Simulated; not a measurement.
CuCl2 under changes of volume

One of the cells (46.505 Å³/atom); the others are scaled copies at fixed shape and fractional positions:

```xyz
3
Lattice="-2.2549 2.2549 6.8599 2.2549 -2.2549 6.8599 2.2549 2.2549 -6.8599" Properties=species:S:1:pos:R:3 pbc="T T T"
Cu    0.0000    0.0000    0.0000
Cl    2.2549    0.0000    0.0000
Cl    0.0000    2.2549    0.0000
```

Measurements of this composition are mostly on another form, of space group No. 12.

| Item | Value |
| --- | --- |
| Program | unnamed code |
| Functional | PBE |
| Potentials or basis | all-electron LAPW, scalar-relativistic |
| Cutoff | 310 eV (chosen from the basis error) |
| Basis error allowed | 0.001 eV/atom |
| k mesh | 8 × 8 × 8 |
| Occupations | fermi-dirac, width 0.05 eV |
| Spin | no spin polarisation |

```tsv
volume (Å³/atom)	energy over the lowest point (meV/atom)	pressure (GPa)
43.714	?	?
44.644	9.46	1.3
45.574	3.45	0.8
46.505	0.40	0.3
47.435	0.00	-0.1
48.365	1.96	-0.5
49.295	6.03	-0.9
```

What does the run at 43.714 Å³/atom give?

Energy over the lowest point 18.82 meV/atom; pressure 1.9 GPa.

Worked out: A Birch-Murnaghan fit of order 3 (a polynomial in V^(-2/3)) to the other rows has its minimum at 47.12 Å³/atom with B0 = V·E''(V) = 21 GPa and B' = 4.7 at fixed shape and positions, which overstates the stiffness. It gives 18.79 meV/atom at 43.714 Å³/atom, against the run's 18.82, and -dE/dV = 1.9 GPa, against 1.9.

Energies are extrapolated to zero smearing.

Caveats: an odd number of electrons without spin polarisation forces a metal; a magnetic or distorted state may lie lower; the run has no spin polarisation.

Timing: 7 timed runs behind this (PBE single point; inputs of 3 atoms) needed 35 to 37 s of wall time each (median 35 s), on 2 threads of Arm Neoverse V1. Launch command: `dft run input.yaml --threads 2 --pin off --max-ram 6144MiB --backend cpu --events-out ev --progress --plain --runs-dir out`. The hosts were shared with other jobs. The program was a development build.
